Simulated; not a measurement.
Runs of the program on ThRu2. It takes space group Fd-3m (No. 227, cubic). The conventional cell has a = 7.652 Å, b = 7.652 Å, c = 7.652 Å, α = 90.00°, β = 90.00°, γ = 90.00°. Th (site symmetry -43m) has 12 Ru at 3.17 Å and 4 Th at 3.31 Å as nearest neighbours. Ru (site symmetry -3m) is surrounded by 6 Ru at 2.71 Å.

```tsv
task	level	cell	k mesh	smearing	points for each segment of the path	gap on the mesh (eV)	pressure (GPa)
single point	PBE	atoms moved at random, drawn with an rms of 0.05 Å	6 × 6 × 6	fermi-dirac 0.05 eV	-	none	1.7
single point	RPBE+D3(BJ)	as given	6 × 6 × 6	gaussian 0.1 eV	-	none	-34.7
single point	PBE	as given	6 × 6 × 6	fermi-dirac 0.05 eV	-	none	1.1
band structure	HSEsol+D3(BJ)	as given	5 × 5 × 5	gaussian 0.05 eV	4	none	(a)
```

Alike in all rows: potentials or basis built-in PAW; no spin polarisation; cutoff (eV) 420.

**Question.** Estimate the missing entries.

**Answer.** (a) -13.4.

Caveats: spin-orbit coupling is left out, which moves the levels of the heavy elements; pairwise dispersion overbinds metals, which lowers pressure and volume (some runs); the PAW data sets come from PBE, with cores solved anew for the run's functional, which leaves a small shift of forces and pressure (some runs); the pressure on the cell as given is tens of GPa (some runs); the magnetic or orbital state may not be the lowest (some runs); the dispersion damping was fitted for another functional or another form of the correction (some runs); the thresholds are loose for stress (some runs).

A k mesh can miss the band edges, and the runs leave out spin-orbit coupling on Ru, Th.

A gap of «none» marks a metal or a gap under the smearing width.

Wall time of the runs with 6 atoms in the input: RPBE+D3(BJ) single point, 3 s; PBE single point (2 runs), 4.6 to 31 s each; HSEsol+D3(BJ) band structure, 24 min. They ran on 2 threads of Arm Neoverse V1. Launch command: `dft run input.yaml --threads 2 --pin off --max-ram 5120MiB --backend cpu --events-out ev --progress --plain --runs-dir out`. This isn't a like-for-like benchmark. The hosts were shared, and the program was a development build.
